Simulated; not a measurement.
# LaS (Fm-3m): further runs

The runs below take LaS through relaxation of cell and atoms, with r2SCAN.

Everything below comes from runs of the program. Logs are shortened: lines on timing, memory, paths and dates and some standing lists are left out, and cuts for length are marked.

## Step 1: The crystal as given

The structure is cubic, space group Fm-3m (No. 225). The conventional cell has a = 5.854 Å, b = 5.854 Å, c = 5.854 Å, α = 90.00°, β = 90.00°, γ = 90.00°. Around La (site symmetry m-3m) lie 6 S at 2.93 Å. Around S (site symmetry m-3m) lie 6 La at 2.93 Å.

## Step 2: Relaxation of cell and atoms, r2SCAN

The input, input.yaml:

```yaml
crystal:
  lattice:
    - [0.0, 2.927, 2.927]
    - [2.927, 0.0, 2.927]
    - [2.927, 2.927, 0.0]
  atoms:
    - { symbol: La, position: [0.0, 0.0, 0.0] }
    - { symbol: S, position: [0.5, 0.5, 0.5] }
hamiltonian:
  xc: r2scan
  pseudopotentials: { kind: paw }
kpoints:
  mp_grid: { grid: [8, 8, 8] }
scf:
  occupations: { method: fermi_dirac, width: 0.05 }
output:
  forces: true
  stress: true
  eigenvalues: true
  write_density: true
  write_potential: true
  elf: true
  volumetric_format: npy
relax:
  f_tol: 0.01
  max_steps: 40
  cell: { stress_tol: 0.05 }
```

Potentials or basis: built-in PAW.

The run is started by

```console
dft run input.yaml --threads 2 --pin off --max-ram 5632MiB --backend cpu --events-out ev --progress --plain --runs-dir out
```

Output:

```text
Warning: RAYON_NUM_THREADS=2 ignored (pool sized by the plan → 2); use --threads N
Engine: dft, aarch64-unknown-linux-gnu
Pseudopotentials: kind: paw
Pseudopotential: La, paw, valence charge 11, recommended cutoff 500 eV (meta_gga), La.paw
Pseudopotential: S, paw, valence charge 6, recommended cutoff 500 eV (meta_gga), S.paw
Functional definition: r2SCAN
  parameter k0 = 0.174
  parameter k1 = 0.065
  parameter a1 = 4.9479
  exchange = r2scan_x(k0 = k0, k1 = k1, a1 = a1)
  correlation = r2scan_c
Crystal: 2 atoms, lattice volume = 50.153 Å³
Basis set: ecut = 500 eV, 1243 PW (Γ), exchange–correlation on 128×128×128 points (64 copies of the dense FFT grid, shifted against one another)
Bands: 13, of which v1, the nominal top of the filled ones, is band 9 counted from 1 (8 counted from 0)
Symmetry: 48 space group operations
Space group: Fm-3m (ITA 225), of the structure as read, at distance tolerance 3.7e-5 Å
k-points: 29 of 512
Non-local potential: La, projectors of the file, l = 0: 3, l = 1: 2, l = 2: 2, l = 3: 3
Non-local potential: S, projectors of the file, l = 0: 2, l = 1: 2, l = 2: 2
PAW form: soft (Blöchl's): semilocal exchange-correlation on the pseudo side does not see the compensation charge
PAW frozen core: La, regenerated for the run's functional (the file was generated under x = pbe(κ = 0.804, μ = 0.2195149727645171), c = pbe(β = 0.06672455060314922))
PAW frozen core: S, regenerated for the run's functional (the file was generated under x = pbe(κ = 0.804, μ = 0.2195149727645171), c = pbe(β = 0.06672455060314922))
PAW one-centre angular grid: La, 974 points (default); XC on 160 Gauss nodes
PAW one-centre angular grid: S, 302 points (default); XC on 160 Gauss nodes
Initial density: superposition of atomic densities (neutral atoms: chi_scale 0, normalization atom), corrected by the library's trained network
Initial wavefunctions: pseudopotential atomic-orbital guess
Functional: x = r2scan, c = r2scan; τ floored in thin density (d = 2e-4 eV/Å³)
SCF iter   1: F=—  HF=-7175.310148 eV  |F-HF|=—  |Δ(HF+E_count)|=         —  Δρ=8.63e-3  dr2=4.66e-2  dr2_τ=9.77e-3  ethr=1.77e-3  ⟨swp⟩=4.8  Hψ=1953  notcnv=0
preconditioner: auto → none  [insulator: Δε(μ)=0.233 eV  Ē_g=12.809 eV  σ=0.050 eV  W_gap=0.65  n_scr=14 (ndim 8)  ℏωp=20.3 eV  f_vac=0.000  D(μ)=1.24/eV (n_scr^D=8)  ε∞_Penn≈3.5]
SCF iter   2: F=—  HF=-7175.361265 eV  |F-HF|=—  |Δ(HF+E_count)|=   5.11e-2  Δρ=2.66e-3  dr2=2.59e-3  dr2_τ=8.00e-4  ethr=2.74e-4  ⟨swp⟩=3.0  Hψ=1089  notcnv=0  defer=1
SCF iter   3: F=—  HF=-7175.361116 eV  |F-HF|=—  |Δ(HF+E_count)|=   1.49e-4  Δρ=1.38e-3  dr2=5.46e-4  dr2_τ=3.26e-5  ethr=1.52e-5  ⟨swp⟩=2.0  Hψ=643  notcnv=0  defer=1
SCF iter   4: F=—  HF=-7175.361284 eV  |F-HF|=—  |Δ(HF+E_count)|=   1.68e-4  Δρ=5.35e-4  dr2=1.02e-4  dr2_τ=8.11e-6  ethr=3.21e-6  ⟨swp⟩=2.0  Hψ=537  notcnv=0  defer=1
SCF iter   5: F=—  HF=-7175.361281 eV  |F-HF|=—  |Δ(HF+E_count)|=   3.01e-6  Δρ=9.18e-5  dr2=4.98e-6  dr2_τ=1.25e-7  ethr=5.98e-7  ⟨swp⟩=2.2  Hψ=555  notcnv=0  defer=1
SCF iter   6: F=—  HF=-7175.361282 eV  |F-HF|=—  |Δ(HF+E_count)|=   8.02e-7  Δρ=1.50e-5  dr2=1.12e-7  dr2_τ=5.68e-9  ethr=2.93e-8  ⟨swp⟩=2.0  Hψ=523  notcnv=0  defer=1
SCF iter   7: F=-7175.361282 eV  HF=-7175.361282 eV  |F-HF|=3.73e-9  |Δ(HF+E_count)|=   3.19e-8  Δρ=3.84e-6  dr2=9.69e-9  dr2_τ=2.84e-10  ethr=5.88e-10  ⟨swp⟩=8.9  Hψ=2687  notcnv=0
[... 46 lines left out ...]
SCF iter   4: F=—  HF=-7175.365832 eV  |F-HF|=—  |Δ(HF+E_count)|=  2.22e-10  Δρ=2.91e-7  dr2=2.05e-11  dr2_τ=4.58e-12  ethr=1.54e-11  ⟨swp⟩=2.7  Hψ=597  notcnv=0
SCF iter   5: F=-7175.365832 eV  HF=-7175.365832 eV  |F-HF|=1.00e-11  |Δ(HF+E_count)|=  5.28e-11  Δρ=1.32e-7  dr2=3.58e-12  dr2_τ=1.33e-12  ethr=1.00e-12  ⟨swp⟩=5.3  Hψ=1507  notcnv=0
SCF 5 converged in 5 iterations: F = -7175.365832 eV  dr2 = 3.58e-12
relax step   5: F+E_penalty+E_count = -7175.36583228 eV  Δ(F+E_penalty+E_count) = -1.932e-4 eV  max|allowed force component| = 9.203e-30 eV/Å  Δτ_max = 0.0000 Å  P = -0.001 GPa  Ω = 51.080 Å³  stress off target by 1.43e-3 GPa  SCF on the basis re-selected at this cell (its energy is not comparable with the rows above)  (5 SCF iters)
basis re-selected at this cell: Δ(F+E_penalty+E_count) = -1.932e-4 eV, ΔP = +0.001 GPa vs the last step (what re-selecting the basis moved, of the pressure what is left beyond the Pulay correction that the steps carried, after the strain that the cell walked since its last selection, with what the two solves' SCF thresholds leave and, on support functions, any second-order correction that the steps lacked; it is no measure of the basis error at this ecutwfc). This SCF's stress stands 1.43e-3 GPa from its target on what of the cell is left free (relax.cell.stress_tol is 5.00e-2 GPa) and its largest allowed force component is 9.20e-30 eV/Å (relax.f_tol is 1.00e-2 eV/Å): within both
SCF converged after 5 iterations
Free energy (F): -7175.365832 eV
Harris-Foulkes:  -7175.365832 eV  (|F-HF|=1.00e-11)
Internal energy: -7175.355412 eV  (E = F + TS)
E sigma→0 (E₀):  -7175.360622 eV
Entropy (-TS):   -0.010421 eV (-5.210 meV/atom)
Fermi energy:    11.743022 eV
--- Per-component energies (eV) ---
  E_band       = -33.374692
  E_kinetic    = 300.463172
  E_local      = -395.482225  (includes V_loc(G=0)·N_el)
  E_nonlocal   = 122.822022
  E_hartree    = 125.786013
  E_xc         = -225.315704
  E_vxc        = -256.405778  (∫ρ·V_xc dr)
  E_paw        = -6047.825610  (= ΣΔE_a)
  E_vpaw       = -68.705506  (= ΣTr[D̂ρ^β])
  E_aug_tail   = 0.000001  (compensation charges beyond the density's cutoff)
  E_vtau       = 12.361583  (kinetic-family band-sum trace: ∫τ·v_τ [+ j·A + Jᵃ·Aᵃ] dr)
  E_ewald      = -1055.761827
  E_core_change = -0.041254  (= ΣΔE_core)
  E_smearing   = -0.010421  (= −TS)
  E_closure    = 0.000000  (closes the sum)
  Σ components = -7175.365832   (vs F -7175.365832, Δ=0.00e0)
--- Forces (eV/Å), atoms counted from 1 ---
  atom   1  La    -0.00000000    -0.00000000    -0.00000000
  atom   2  S      0.00000000     0.00000000     0.00000000
  max |Σ_I F_I| component: 1.10e-29 eV/Å
--- Stress (GPa, compression-positive) ---
       -0.001429       0.000000      -0.000000
        0.000000      -0.001429       0.000000
       -0.000000      -0.000000      -0.001429
  P = ⅓ Tr σ = -0.0014 GPa (-0.014 kbar)
--- Band table (eV; the first three rows and the last of 29) ---
  k-point 0: bands = ["-22.7007", "-5.7936", "-5.7936", "-5.7936", "-3.0072", "8.0571", "8.0571", "8.0571", "11.9238", "11.9238", "11.9238", "12.9242", "12.9242"]
  k-point 1: bands = ["-22.6899", "-6.0310", "-5.8011", "-5.8011", "-2.7311", "7.5808", "7.7616", "7.7616", "11.8793", "12.1498", "12.1498", "13.2606", "13.2606"]
  k-point 2: bands = ["-22.6636", "-6.4880", "-5.8190", "-5.8190", "-2.1742", "6.6644", "7.1978", "7.1978", "12.0398", "12.7079", "12.7079", "13.5936", "13.5936"]
  k-point 28: bands = ["-22.6032", "-6.2789", "-6.2544", "-6.2544", "-2.3521", "6.6203", "7.5584", "7.5584", "12.2289", "12.2289", "13.6211", "13.6211", "13.6704"]
--- Relaxed structure (4 steps of the walk, 3 accepted, 1 SCFs on fresh bases) ---
  F+E_penalty+E_count = -7175.36583228 eV   max|allowed force component| = 9.203e-30 eV/Å   (the final SCF, on the basis selected at the relaxed cell)
  cell:  # Å, volume = 51.0797 Å³
    - [1.8852876521713683e-33, 2.944914737450049, 2.944914737450049]
    - [2.944914737450049, 8.152595252632945e-34, 2.944914737450049]
    - [2.944914737450049, 2.944914737450049, -5.095372032895589e-34]
  atoms:
    - { symbol: La, position: [1.86232133039837e-47, -1.8155684936519672e-47, -2.1740069087077205e-47] }
    - { symbol: S, position: [0.49999999999999994, 0.49999999999999994, 0.49999999999999994] }
```

rho_z.tsv:

```text
# z_ang	rho[e/angstrom^3]
# format = dft-planar-average/11
# lattice	0.000000000	2.944914737	2.944914737
# lattice	2.944914737	0.000000000	2.944914737
# lattice	2.944914737	2.944914737	-0.000000000
# sites	2
# site	57	-0.000000000	-0.000000000	0.000000000
# site	16	2.944914737	2.944914737	2.944914737
0.000000	4.190034e-1
0.130148	4.167822e-1
0.260296	4.102950e-1
0.390444	3.996669e-1
0.520592	3.844379e-1
0.650740	3.640640e-1
[... 24 lines left out ...]
3.904442	4.102950e-1
4.034590	4.167822e-1
```

Wall time 12 s (2 threads of Arm Neoverse V2, shared host); peak memory 0.48 GiB.

Results:

```yaml
Free_energy: -7175.3658 eV
Relaxed_volume: 25.54 Å³/atom
Relaxed_cell: a = 4.165 Å, b = 4.165 Å, c = 4.165 Å, α = 60.00°, β = 60.00°, γ = 60.00°
Space_group_after_relaxing_to_0.05_Å: Fm-3m (No. 225)
Energy_gained_by_relaxing: 2.3 meV/atom
Ionic_steps: 4
Pressure_after_relaxing: 0.0 GPa
Band_gap_on_the_k_mesh: none (metal or under the smearing width)
```

Step by step:
```
step  energy change (eV)  largest force (eV/Å)  volume (Å³)
   1              0.0000                0.0000        50.15
   2             -0.0043                0.0000        51.12
   3             -0.0044                0.0000        51.08
   4             -0.0046                0.0000        51.08
```

Final structure:
```
La S
1.0
     0.00000    2.94491    2.94491
     2.94491    0.00000    2.94491
     2.94491    2.94491    0.00000
La S
1 1
Direct
  0.00000 0.00000 0.00000
  0.50000 0.50000 0.50000
```

Caveat: the magnetic or orbital state may not be the lowest; the plane-wave basis is chosen anew once the cell has moved, so the energies of steps on either side of that aren't comparable; the PAW data sets come from PBE, with cores solved anew for the run's functional, which leaves a small shift of forces and pressure. Zero-point motion and thermal expansion aren't in these numbers.

(Continued in part 2 of 3.)
